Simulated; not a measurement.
## Ga2O3: Se on an O site

Level of theory: PBEsol, no spin polarisation, scalar-relativistic; plane waves to 420 eV (PAW set soft_2), k-mesh 2×2×2 shifted by half a step.

The relaxed host crystal (Kohn–Sham gap 2.22 eV):

```yaml
crystal:
  lattice:
    - [6.13871, -1.52366, 0.00364]
    - [6.13871, 1.52366, 0.00364]
    - [-1.38044, 0.00000, 5.64415]
  atoms:
    - { symbol: Ga, position: [0.34127, 0.34127, 0.68542] }
    - { symbol: Ga, position: [0.65873, 0.65873, 0.31458] }
    - { symbol: Ga, position: [0.90948, 0.90948, 0.20461] }
    - { symbol: Ga, position: [0.09052, 0.09052, 0.79539] }
    - { symbol: O, position: [0.50377, 0.50377, 0.74407] }
    - { symbol: O, position: [0.49623, 0.49623, 0.25593] }
    - { symbol: O, position: [0.82678, 0.82678, 0.43723] }
    - { symbol: O, position: [0.17322, 0.17322, 0.56277] }
    - { symbol: O, position: [0.16527, 0.16527, 0.10959] }
    - { symbol: O, position: [0.83473, 0.83473, 0.89041] }
```

Supercell of 40 atoms, rows of the matrix [[1,0,1],[-1,2,0],[-2,2,1]] times the cell vectors; Se on an O site at (0.504, 0.504, 0.744) in fractions of the cell above. Atoms are relaxed at the host's cell.

Distances from the Se atom (Å), by shell of the perfect crystal:

```
shell      perfect crystal    relaxed, charge 0
 2 Ga                 1.84                 2.25
 1 Ga                 1.94                 2.27
  3 O  2.85 (2.82 to 2.86)  3.04 (2.77 to 3.18)
  2 O                 2.90  2.76 (2.75 to 2.77)
```

```csv
charge,gap of the cell on the mesh (eV),carriers
0,2.18,none in the bands
```

On this mesh the host's own supercell has a gap of 3.17 eV.

Formation energy of the neutral defect: 5.31 eV, taking atoms from and to the elements' standard states (no corrections for gases), so it belongs to those chemical potentials alone.

Caveats: semilocal functionals make gaps too small, which shifts levels too; small supercell, so energies and levels can be off by tenths of an eV; only one start was made, so other minima are possible.

Selenium is isovalent with oxygen, so the neutral substitution leaves no carriers in the bands. The main response is one of size: the Ga neighbours move out from 1.84 and 1.94 Å to 2.25 and 2.27 Å. These distances are still short for Ga–Se bonds, which suggests that the surrounding oxide keeps the larger anion under compression. The oxygen shells do not simply expand, as the two O atoms at 2.90 Å move in to 2.76 Å, still far too distant for a covalent Se–O bond. Misfit strain and the replacement of strong, polar Ga–O bonds by weaker Ga–Se ones probably account for much of the 5.31 eV formation energy.

On the same mesh the gap falls from 3.17 to 2.18 eV. Se 4p states lie higher than O 2p, so the likely cause is a filled, Se-derived level above the oxygen valence band, though the gap alone cannot establish its orbital character. Whether that level would trap a hole remains open, since only the neutral state was computed.

Run times: 4 of the runs behind this (inputs of 10 to 40 atoms) took 4.6 to 77 s of wall time each, on 8 threads of AMD EPYC 9B14 (Zen 4). For example: PBEsol single point (40 atoms), 4.6 s; PBEsol cell relaxation (10 atoms), 9.8 s; PBEsol relaxation (40 atoms), 77 s. Launch command: `dft run input.yaml --threads 8 --pin off --max-ram 16384MiB --backend cpu --events-out ev --progress --plain --runs-dir out`. Each time covers all that its run computed. The machines were shared with other jobs. The program was a development build.
